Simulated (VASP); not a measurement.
# MgTe (Fm-3m) in VASP: notebook

The runs below take MgTe through relaxation of cell and atoms, single point, with HSE06, RPBE, r2SCAN50+ULG.

Program: VASP 6.6.1. These are calculated values, not measurements. Logs are shortened: lines on timing, memory, paths and dates and some standing lists are left out, and cuts for length are marked.

## Step 1: The crystal as given

Symmetry: Fm-3m, No. 225, cubic system. Conventional cell: a = 5.945 Å, b = 5.945 Å, c = 5.945 Å, α = 90.00°, β = 90.00°, γ = 90.00°. Te (site symmetry m-3m) has 6 Mg at 2.97 Å as nearest neighbours. Mg (site symmetry m-3m) is surrounded by 6 Te at 2.97 Å.

The cell comes from a database or a generator and needn't be the stable form of this composition.

## Step 2: Relaxation of cell and atoms, HSE06

The input, POSCAR:

```
MgTe
1.0
    0.0000000000      2.9723952200      2.9723952200
    2.9723952200      0.0000000000      2.9723952200
    2.9723952200      2.9723952200      0.0000000000
Te Mg
1 1
Direct
    0.5000000000      0.5000000000      0.5000000000
    0.0000000000      0.0000000000      0.0000000000
```

The input, INCAR.step1:

```
  ALGO = Normal
  EDIFF = 1E-5
  ENCUT = 600
  GGA = PE
  ISMEAR = 0
  KPAR = 4
  LASPH = T
  LCHARG = F
  LREAL = F
  LWAVE = T
  NELM = 60
  PREC = Accurate
  SIGMA = 0.02
```

The input, INCAR.step2:

```
  ALGO = Normal
  EDIFF = 1E-6
  EDIFFG = -0.01
  ENCUT = 600
  GGA = PE
  HFSCREEN = 0.2
  IBRION = 2
  ISIF = 3
  ISMEAR = 0
  ISTART = 1
  KPAR = 4
  LASPH = T
  LCHARG = F
  LHFCALC = T
  LREAL = F
  LWAVE = F
  NELM = 60
  NSW = 40
  PREC = Accurate
  PRECFOCK = Fast
  SIGMA = 0.02
```

The input, KPOINTS:

```
k-points
0
Gamma
  6 6 6
```

Potentials or basis: VASP PAW PBE potentials, release 64 (Te, Mg).

Command:

```sh
cat potpaw_PBE.64/Te/POTCAR potpaw_PBE.64/Mg/POTCAR > POTCAR
cp INCAR.step1 INCAR
mpirun -np 4 vasp_std > vasp.out
cp INCAR.step2 INCAR
mpirun -np 4 vasp_std > vasp.out
```

OUTCAR:

```text
EDIFF = 1E-6
   EDIFFG = -0.01
   ENCUT = 600
   GGA = PE
   HFSCREEN = 0.2
   IBRION = 2
   ISIF = 3
   ISMEAR = 0
   ISTART = 1
   LASPH = T
   LHFCALC = T
   LREAL = F
   NELM = 60
   NSW = 40
   PREC = Accurate
   PRECFOCK = Fast

 ion  position               nearest neighbor table
   1  0.500  0.500  0.500-   2 2.97   2 2.97   2 2.97   2 2.97   2 2.97   2 2.97
   2  0.000  0.000  0.000-   1 2.97   1 2.97   1 2.97   1 2.97   1 2.97   1 2.97

  LATTYP: Found a face centered cubic cell.
 ALAT       =     5.9447904400

  Lattice vectors:

 A1 = (   0.0000000000,   2.9723952200,   2.9723952200)
 A2 = (   2.9723952200,   0.0000000000,   2.9723952200)
 A3 = (   2.9723952200,   2.9723952200,   0.0000000000)

Analysis of symmetry for initial positions (statically):
=====================================================================
 Subroutine PRICEL returns:
 Original cell was already a primitive cell.

 Routine SETGRP: Setting up the symmetry group for a
 face centered cubic supercell.

 Subroutine GETGRP returns: Found 48 space group operations
 (whereof 48 operations were pure point group operations)
 out of a pool of 48 trial point group operations.

The static configuration has the point symmetry O_h .

Analysis of symmetry for dynamics (positions and initial velocities):
=====================================================================
 Subroutine PRICEL returns:
 Original cell was already a primitive cell.

 Routine SETGRP: Setting up the symmetry group for a
 face centered cubic supercell.

 Subroutine GETGRP returns: Found 48 space group operations
 (whereof 48 operations were pure point group operations)
 out of a pool of 48 trial point group operations.

The dynamic configuration has the point symmetry O_h .

 Subroutine INISYM returns: Found 48 space group operations
 (whereof 48 operations are pure point group operations),
 and found     1 'primitive' translations

----------------------------------------------------------------------------------------

                                     Primitive cell

  volume of cell :      52.5230

  direct lattice vectors                    reciprocal lattice vectors
     0.000000000  2.972395220  2.972395220    -0.168214508  0.168214508  0.168214508
     2.972395220  0.000000000  2.972395220     0.168214508 -0.168214508  0.168214508
     2.972395220  2.972395220  0.000000000     0.168214508  0.168214508 -0.168214508

  length of vectors
     4.203601633  4.203601633  4.203601633     0.291356075  0.291356075  0.291356075

  position of ions in fractional coordinates (direct lattice)
     0.500000000  0.500000000  0.500000000
     0.000000000  0.000000000  0.000000000

  ion indices of the primitive-cell ions
   primitive index   ion index
                 1           1
                 2           2

----------------------------------------------------------------------------------------

 KPOINTS: k-points

Automatic generation of k-mesh.
 Grid dimensions read from file:
 generate k-points for:    6    6    6

 Generating k-lattice:

  Cartesian coordinates                     Fractional coordinates (reciprocal lattice)
    -0.028035751  0.028035751  0.028035751     0.166666667  0.000000000  0.000000000
     0.028035751 -0.028035751  0.028035751     0.000000000  0.166666667  0.000000000
     0.028035751  0.028035751 -0.028035751     0.000000000  0.000000000  0.166666667

  Length of vectors
     0.048559346  0.048559346  0.048559346

  Shift w.r.t. Gamma in fractional coordinates (k-lattice)
     0.000000000  0.000000000  0.000000000

 Subroutine IBZKPT returns following result:
 ===========================================

 Found     16 irreducible k-points:

 Following reciprocal coordinates:
            Coordinates               Weight
  0.000000  0.000000  0.000000      1.000000
  0.166667  0.000000  0.000000      8.000000
  0.333333  0.000000  0.000000      8.000000
  0.500000  0.000000  0.000000      4.000000
  0.166667  0.166667  0.000000      6.000000
  0.333333  0.166667  0.000000     24.000000
[... 8 lines left out ...]
 -0.333333  0.333333  0.166667     24.000000
 -0.333333  0.500000  0.166667     12.000000
   k-points           NKPTS =     16   k-points in BZ     NKDIM =    216   number of bands    NBANDS=      8
   number of dos      NEDOS =    301   number of ions     NIONS =      2
   total plane-waves  NPLWV =  46656
   dimension x,y,z NGX =    36 NGY =   36 NGZ =   36
   dimension x,y,z NGXF=    72 NGYF=   72 NGZF=   72
   ions per type =               1   1
   NGX,Y,Z   is equivalent  to a cutoff of  14.24, 14.24, 14.24 a.u.
   NGXF,Y,Z  is equivalent  to a cutoff of  28.47, 28.47, 28.47 a.u.
 SYSTEM =  unknown system
   PREC   = accura    normal or accurate (medium, high low for compatibility)
   ISTART =      1    job   : 0-new  1-cont  2-samecut
   ICHARG =      0    charge: 1-file 2-atom 10-const
   ISPIN  =      1    spin polarized calculation?
   LNONCOLLINEAR =      F non collinear calculations
   LSORBIT =      F    spin-orbit coupling
   LASPH  =      T    aspherical Exc in radial PAW
   ENCUT  =  600.0 eV  44.10 Ry    6.64 a.u.   8.40  8.40  8.40*2*pi/ulx,y,z
   NELM   =     60;   NELMIN=  2; NELMDL=  0     # of ELM steps
   EDIFF  = 0.1E-05   stopping-criterion for ELM
   LREAL  =      F    real-space projection
   EDIFFG = -.1E-01   stopping-criterion for IOM
   NSW    =     40    number of steps for IOM
   IBRION =      2    ionic relax: 0-MD 1-quasi-New 2-CG
   NFREE  =      1    steps in history (QN), initial steepest desc. (CG)
   ISIF   =      3    stress and relaxation
   ISYM   =      3    0-nonsym 1-usesym 2-fastsym
   POTIM  = 0.5000    time-step for ionic-motion
   TEBEG  =    0.0;   TEEND  =   0.0 temperature during run
   PSTRESS=    0.0 pullay stress
   NELECT =       8.0000    total number of electrons
   NUPDOWN=      -1.0000    fix difference up-down
   EMIN   =  10.00;   EMAX   =-10.00  energy-range for DOS
   EFERMI =   0.00;   METHOD = LEGACY
   ISMEAR =     0;   SIGMA  =   0.02  broadening in eV -4-tet -1-fermi 0-gaus
   EFERMI_NEDOS =   21; number of points for ismear=-14 and -15
   IALGO  =     38    algorithm
   IMIX   =      1    mixing-type and parameters
     AMIX     =   0.40;   BMIX     =  1.00
     AMIX_MAG =   1.60;   BMIX_MAG =  1.00
  volume/ion in A,a.u.               =      26.26       177.22
  Fermi-wavevector in a.u.,A,eV,Ry     =   0.874289  1.652166 10.400035  0.764381
  Thomas-Fermi vector in A             =   1.993799
   LORBIT       =      0    0 simple, 1 ext, 2 COOP (PROOUT), +10 PAW based schemes
   GGA     = PE    functional components
   LHFCALC =     T    Hartree Fock is set to
   PRECFOCK=fast      Normal, Fast or Accurate (Low or Medium for compatibility)
   ENCUT4O =  -1.0   cutoff for four orbital integrals eV
   NKREDX  =     1    reduce k-point grid by
   NKREDY  =     1    reduce k-point grid by
   NKREDZ  =     1    reduce k-point grid by
   AEXX    =    0.2500 exact exchange contribution
   HFSCREEN=    0.2000 screening length (either q_TF or 0.3 A-1)
   HFSCREENC=   0.2000 screening length for correlation (either q_TF or 0.3 A-1)
   ENCUTFOCK=  -1.0 apply spherical cutoff to Coloumb kernel
   IVDW    =     0    specifies the selected vdW correction
   LEPSILON=     F    determine dielectric tensor
   LRPA    =     F    only Hartree local field effects (RPA)
 conjugate gradient relaxation of ions
 non-spin polarized calculation
 Gauss-broadening in eV      SIGMA  =   0.02
  energy-cutoff  :      600.00
  volume of cell :       52.52
 maximum number of plane-waves:      1807
 NGX is ok and might be reduce to    36
  NGX = 20; NGY = 20; NGZ = 20

--------------------------------------- Ionic step        1  -------------------------------------------

 number of electron       8.0000000 magnetization

 Free energy of the ion-electron system (eV)
  ---------------------------------------------------
  ext. energy  EPLUGINS =         0.00000000
  ---------------------------------------------------
  free energy    TOTEN  =        -7.43163950 eV

  energy without entropy =       -7.43163950  energy(sigma->0) =       -7.43163950

------------------------ aborting loop because EDIFF is reached ----------------------------------------

  FORCE on cell =-STRESS in cart. coord.  units (eV):
  Direction    XX          YY          ZZ          XY          YZ          ZX
  --------------------------------------------------------------------------------------
  -------------------------------------------------------------------------------------
  Total       -0.2033109     -0.2033109     -0.2033109      0.0000000      0.0000000     -0.0000000
  in kB       -6.2018532     -6.2018532     -6.2018532      0.0000000      0.0000000     -0.0000000
  external PRESSURE =      -6.2018532 kB  Pullay stress =       0.0000000 kB
[... 57 lines left out ...]
  energy  without entropy=       -7.4328282585  energy(sigma->0) =       -7.43282826

--------------------------------------- Ionic step        3  -------------------------------------------

 number of electron       8.0000000 magnetization

 Free energy of the ion-electron system (eV)
  ---------------------------------------------------
  ext. energy  EPLUGINS =         0.00000000
  ---------------------------------------------------
  free energy    TOTEN  =        -7.43287999 eV

  energy without entropy =       -7.43287999  energy(sigma->0) =       -7.43287999

 E-fermi :   4.3314     XC(G=0):  -7.6110

 val. band max:        4.2044578209   @ k =   0.0000   0.0000   0.0000
 cond. band min:       5.2686286511   @ k =   0.5000   0.5000   0.0000
 fundamental gap:      1.0641708303
 Fermi energy:         4.3314033873

 k-point     1 :       0.0000    0.0000    0.0000
  band No.  band energies     occupation
      1      -8.3746      2.00000
      2       4.2045      2.00000
      3       4.2045      2.00000
      4       4.2045      2.00000
      5       7.1966      0.00000
      6      11.0502      0.00000
      7      11.0502      0.00000
      8      11.0502      0.00000
[... 192 lines left out ...]
  FREE ENERGIE OF THE ION-ELECTRON SYSTEM (eV)
  ---------------------------------------------------
  free  energy   TOTEN  =        -7.4328799875 eV

  energy  without entropy=       -7.4328799875  energy(sigma->0) =       -7.43287999

 reached required accuracy - stopping structural energy minimisation
```

It took 3 min on 4 MPI ranks of Intel Xeon 6975P-C (Granite Rapids), shared host; peak memory 0.32 GiB.

What came out:

- Free energy: -7.4329 eV
- Relaxed volume: 25.94 Å³/atom
- Relaxed cell: a = 4.186 Å, b = 4.186 Å, c = 4.186 Å, α = 60.00°, β = 60.00°, γ = 60.00°
- Space group after relaxing (to 0.05 Å): Fm-3m (No. 225)
- Energy gained by relaxing: 0.6 meV/atom
- Ionic steps: 3
- Pressure after relaxing: 0.0 GPa
- Band gap on the k mesh: 1.06 eV, indirect (least direct gap 2.99 eV)

Step by step:
| step | energy change (eV) | largest force (eV/Å) | pressure (GPa) | volume (Å³) |
| --- | --- | --- | --- | --- |
| 1 | 0.0000 | 0.0000 | -0.62 | 52.52 |
| 2 | -0.0012 | 0.0000 | 0.12 | 51.75 |
| 3 | -0.0012 | 0.0000 | 0.01 | 51.88 |

Final structure:
```xyz
2
Lattice="0.0000 2.9603 2.9603 2.9603 0.0000 2.9603 2.9603 2.9603 0.0000" Properties=species:S:1:pos:R:3 pbc="T T T"
Te    2.9603    2.9603    2.9603
Mg    0.0000    0.0000    0.0000
```

Levels at points of the mesh, in eV from the valence-band top:
| k point | band 1 | band 2 | band 3 | band 4 | band 5 | band 6 | band 7 | band 8 |
| --- | --- | --- | --- | --- | --- | --- | --- | --- |
| (0.00, 0.00, 0.00) | -12.58 | 0.00 | 0.00 | 0.00 | 2.99 | 6.85 | 6.85 | 6.85 |
| (0.50, 0.00, 0.00) | -11.26 | -5.39 | -0.57 | -0.57 | 3.90 | 5.27 | 5.27 | 7.20 |
| (0.50, 0.50, 0.00) | -10.86 | -4.57 | -2.03 | -2.03 | 1.06 | 3.75 | 11.40 | 11.40 |

Caveat: the PAW data sets were made with another functional, which shifts forces and pressure a little; spin-orbit coupling is left out, which moves the levels of the heavy elements.

## Step 3: Single point, RPBE

The input, INCAR:

```
SYSTEM = MgTe
ALGO = Normal
EDIFF = 1E-6
ENCUT = 500
GGA = RP
ISIF = 2
ISMEAR = 0
LASPH = .True.
LCHARG = .False.
LREAL = .False.
LWAVE = .False.
NELM = 100
PREC = Accurate
SIGMA = 0.05
```

The input, KPOINTS:

```
k-points
0
Gamma
  8 8 8
  0 0 0
```

POSCAR is that of step 2.

Potentials or basis: VASP PAW PBE potentials, release 64 (Te, Mg).

Command:

```sh
cat potpaw_PBE.64/Te/POTCAR potpaw_PBE.64/Mg/POTCAR > POTCAR
mpirun -np 1 vasp_std > vasp.out
```

OUTCAR:

```text
SYSTEM = MgTe
   EDIFF = 1E-6
   ENCUT = 500
   GGA = RP
   ISIF = 2
   ISMEAR = 0
   LASPH = .True.
   LREAL = .False.
   NELM = 100
   PREC = Accurate

 ion  position               nearest neighbor table
   1  0.500  0.500  0.500-   2 2.97   2 2.97   2 2.97   2 2.97   2 2.97   2 2.97
   2  0.000  0.000  0.000-   1 2.97   1 2.97   1 2.97   1 2.97   1 2.97   1 2.97

  LATTYP: Found a face centered cubic cell.
 ALAT       =     5.9447904400

  Lattice vectors:

[... 453 lines left out ...]

  FORCE on cell =-STRESS in cart. coord.  units (eV):
  Direction    XX          YY          ZZ          XY          YZ          ZX
  --------------------------------------------------------------------------------------
  -------------------------------------------------------------------------------------
  Total        0.6693413      0.6693413      0.6693413      0.0000000      0.0000000     -0.0000000
  in kB       20.4177814     20.4177814     20.4177814      0.0000000      0.0000000     -0.0000000
  external PRESSURE =      20.4177814 kB  Pullay stress =       0.0000000 kB

 VOLUME and BASIS-vectors are now :
 -----------------------------------------------------------------------------
  energy-cutoff  :      500.00
  volume of cell :       52.52
      direct lattice vectors                 reciprocal lattice vectors
     0.000000000  2.972395220  2.972395220    -0.168214508  0.168214508  0.168214508
     2.972395220  0.000000000  2.972395220     0.168214508 -0.168214508  0.168214508
     2.972395220  2.972395220  0.000000000     0.168214508  0.168214508 -0.168214508

 POSITION                                       TOTAL-FORCE (eV/Angst)
 -----------------------------------------------------------------------------------
      2.97240      2.97240      2.97240         0.000000      0.000000      0.000000
      0.00000      0.00000      0.00000        -0.000000     -0.000000     -0.000000
 -----------------------------------------------------------------------------------
    total drift:                               -0.000000     -0.000000      0.000000

  FREE ENERGIE OF THE ION-ELECTRON SYSTEM (eV)
  ---------------------------------------------------
  free  energy   TOTEN  =        -5.7347317392 eV

  energy  without entropy=       -5.7347317392  energy(sigma->0) =       -5.73473174
```

OSZICAR:

```text
N       E                     dE             d eps       ncg     rms          rms(c)
DAV:   1     0.217618405410E+02    0.21762E+02   -0.31637E+03   472   0.744E+02
DAV:   2    -0.508092363562E+01   -0.26843E+02   -0.26249E+02   576   0.860E+01
DAV:   3    -0.592038105213E+01   -0.83946E+00   -0.83946E+00   568   0.212E+01
DAV:   4    -0.592777227142E+01   -0.73912E-02   -0.73912E-02   736   0.236E+00
DAV:   5    -0.592778497039E+01   -0.12699E-04   -0.12699E-04   600   0.770E-02    0.338E+00
DAV:   6    -0.577052094722E+01    0.15726E+00   -0.26929E-01   552   0.235E+00    0.232E+00
DAV:   7    -0.573468279173E+01    0.35838E-01   -0.21772E-01   608   0.227E+00    0.960E-01
DAV:   8    -0.573468544554E+01   -0.26538E-05   -0.94199E-03   552   0.632E-01    0.140E-01
DAV:   9    -0.573470191486E+01   -0.16469E-04   -0.14499E-04   648   0.989E-02    0.725E-02
DAV:  10    -0.573473201162E+01   -0.30097E-04   -0.53870E-05   608   0.619E-02    0.285E-02
DAV:  11    -0.573473173924E+01    0.27238E-06   -0.88907E-06   664   0.137E-02
   1 F= -.57347317E+01 E0= -.57347317E+01  d E =-.121064E-13
```

stdout:

```text
POSCAR found type information on POSCAR TeMg
 POSCAR found :  2 types and       2 ions
 scaLAPACK will be used
 -----------------------------------------------------------------------------
|                                                                             |
|                                                                             |
|     You enforced a specific xc type in the INCAR file but a different       |
|     I HOPE YOU KNOW WHAT YOU ARE DOING!                                     |
|                                                                             |
 -----------------------------------------------------------------------------

 LDA part: xc-table for (Slater+PW92), standard interpolation
 POSCAR, INCAR and KPOINTS ok, starting setup
 FFT: planning ... GRIDC
 FFT: planning ... GRID_SOFT
 FFT: planning ... GRID
 WAVECAR not read
 entering main loop
```

Wall time 20 s (1 thread of Intel Xeon Platinum 8375C at 2.90GHz (Ice Lake), shared host); peak memory 0.18 GiB.

Results:

```yaml
Free_energy: -5.7347 eV
Pressure: 2.0 GPa
Band_gap_on_the_k_mesh: 0.53 eV, indirect (least direct gap 2.31 eV)
```

Caveat: the PAW data sets were made with another functional, which shifts forces and pressure a little; spin-orbit coupling is left out, which moves the levels of the heavy elements. As with any semilocal functional, this RPBE gap is likely too small.

## Step 4: Single point, RPBE

The input, run.py:

```python
from ase.calculators.vasp import Vasp
from ase.dft.bandgap import bandgap
from ase.io import read

atoms = read('POSCAR')
calc = Vasp(
    directory='calc',
    xc='rpbe',
    pp='PBE',
    setups='minimal',
    prec='Accurate',
    encut=500,
    ediff=1e-07,
    ismear=0,
    sigma=0.05,
    lreal=False,
    lasph=True,
    nelm=80,
    algo='Normal',
    isif=2,
    lwave=False,
    lcharg=False,
    kpts=[8, 8, 8],
    gamma=True,
)
atoms.calc = calc

print('energy (eV):', atoms.get_potential_energy())
print('free energy (eV):', atoms.get_potential_energy(force_consistent=True))
print('forces (eV/A):')
print(atoms.get_forces())
print('stress (eV/A^3, Voigt):', atoms.get_stress())
print('Fermi level (eV):', calc.get_fermi_level())
gap, top, bottom = bandgap(calc)
print('band gap (eV):', gap, 'from (spin, k, band)', top, 'to', bottom)
```

POSCAR is that of step 3.

Command:

```sh
python run.py
```

Run time: 27 s. Hardware: 1 thread of Intel Xeon Platinum 8375C at 2.90GHz (Ice Lake), shared host; peak memory 0.18 GiB.

The run converged. Its results:

```yaml
Free_energy: -5.7347 eV
Pressure: 2.0 GPa
Band_gap_on_the_k_mesh: 0.53 eV, indirect (least direct gap 2.31 eV)
```

Levels at points of the mesh, in eV from the valence-band top:
| k point | band 2 | band 3 | band 4 | band 5 | band 6 | band 7 |
| --- | --- | --- | --- | --- | --- | --- |
| (0.00, 0.00, 0.00) | 0.00 | 0.00 | 0.00 | 2.31 | 6.01 | 6.01 |
| (0.50, 0.00, 0.00) | -4.82 | -0.51 | -0.51 | 3.24 | 4.48 | 4.48 |
| (0.50, 0.50, 0.00) | -4.08 | -1.82 | -1.82 | 0.53 | 3.12 | 10.13 |

Caveat: the PAW data sets were made with another functional, which shifts forces and pressure a little; spin-orbit coupling is left out, which moves the levels of the heavy elements. A k mesh can miss the band edges.

[end of part 1 of 2]
